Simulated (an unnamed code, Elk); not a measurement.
**Density of states of InAg3**

Space group Pm-3m (No. 221). a = 4.144 Å, b = 4.144 Å, c = 4.144 Å, α = 90.00°, β = 90.00°, γ = 90.00°
```
atom  site  symmetry       x       y       z
  In    1a      m-3m  0.0000  0.0000  0.0000
  Ag    3c    4/mm.m  0.0000  0.5000  0.5000
```

The runs use the primitive cell with vectors (4.144, 0.000, 0.000), (0.000, 4.144, 0.000), (0.000, 0.000, 4.144) Å, to which the k mesh refers.

The cell comes from COD entry 1510013, which wasn't checked; take it as a given geometry.

No spin–orbit coupling, which matters for the heavy atoms here.

All numbers below come from DFT, PBE, all-electron APW+lo, Dirac cores, scalar-relativistic bands (Elk 11.2.3 with local patches).

Settings: a Γ-centred 8×8×8 k mesh, Fermi–Dirac smearing of 0.0272 eV, R·Kmax = 8 on the mean sphere radius, lmax = 10, no spin polarisation; the unnamed code's LAPW agrees with Elk's plain run of this crystal in finding no gap (where the two part, Elk's levels and gaps are left out).

States per eV and cell, averaged over 0.6 eV, from -9.6 to 6.4 eV, with energies (bin centres) from the Fermi level; empty bins are left out. The partial columns, the largest 5 alone, are parts inside the muffin-tin spheres by angular momentum, or the part between the spheres (interstitial), summed over atoms of an element.

```csv
E (eV),total,Ag d,interstitial,Ag s,Ag p,In p
-9.4,0.10,0.00,0.04,0.03,0.00,0.00
-8.8,0.37,0.02,0.16,0.09,0.01,0.00
-8.2,0.72,0.06,0.29,0.13,0.03,0.01
-7.6,1.88,0.49,0.61,0.15,0.09,0.01
-7.1,0.45,0.15,0.13,0.02,0.02,0.00
-6.5,3.05,1.97,0.63,0.29,0.04,0.08
-5.9,11.32,8.89,1.62,0.38,0.15,0.20
-5.3,10.25,8.68,1.11,0.10,0.17,0.13
-4.8,10.65,9.46,0.81,0.09,0.14,0.09
-4.2,11.23,10.33,0.59,0.09,0.11,0.04
-3.6,5.33,4.73,0.31,0.07,0.10,0.03
-3.0,1.64,0.97,0.30,0.13,0.12,0.04
-2.4,1.16,0.41,0.33,0.14,0.14,0.06
-1.9,0.75,0.22,0.23,0.07,0.10,0.07
-1.3,1.11,0.36,0.34,0.10,0.15,0.12
-0.7,1.33,0.36,0.44,0.13,0.20,0.14
-0.1,1.30,0.29,0.45,0.12,0.22,0.15
0.5,1.12,0.23,0.39,0.09,0.19,0.14
1.0,1.18,0.23,0.40,0.10,0.19,0.15
1.6,1.06,0.20,0.36,0.09,0.17,0.14
2.2,0.94,0.17,0.31,0.15,0.12,0.10
2.8,1.10,0.19,0.36,0.21,0.15,0.10
3.3,1.45,0.21,0.48,0.27,0.21,0.13
3.9,1.41,0.18,0.46,0.29,0.20,0.08
4.5,1.46,0.18,0.52,0.26,0.24,0.09
5.1,1.40,0.17,0.51,0.23,0.24,0.09
5.7,1.51,0.19,0.55,0.24,0.25,0.15
6.2,1.89,0.23,0.70,0.27,0.32,0.20
```

Where is the centre of the filled Ag d states between -15 eV and the top of the filled states?

-4.81 eV from the Fermi level.

Wall time with 4 atoms in the input: unnamed code, 56 s, on one thread (processor not recorded). Time covers all that its run computed. The unnamed code was a development build.
